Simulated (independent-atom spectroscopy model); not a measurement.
**Mn₃AlC: microprobe k-ratios**

Material: Mn₃AlC, density 5.447 g/cm³ (from a DFT-relaxed cell). k-ratios are calculated against notional pure-element standards by Monte Carlo with 8000 tracks; absorption is included, secondary fluorescence is not, and H to Be give no line. Absorption of lines under 1 keV comes from tables that are poor there, so their k-ratios are uncertain by tens of per cent; lines near an edge of the matrix are ill-defined too.

Beam 15 keV at normal incidence, take-off angle 40°.

| line | mass share (%) | k-ratio | k / mass fraction | escaping fraction | mean depth (nm) |
| --- | --- | --- | --- | --- | --- |
| Mn Kα | 80.9 | 0.776 | 0.96 | 0.98 | 250 |
| Al Kα | 13.2 | 0.0860 | 0.65 | 0.54 | 330 |
| C Kα | 5.9 | 0.0212 | 0.36 | 0.13 | 360 |

Run: 0.73 s of CPU time on 1 thread of Intel(R) Xeon(R) Processor @ 2.60GHz (shared host), peak memory 0.87 GiB. The time includes the standards where they had not yet been cached.
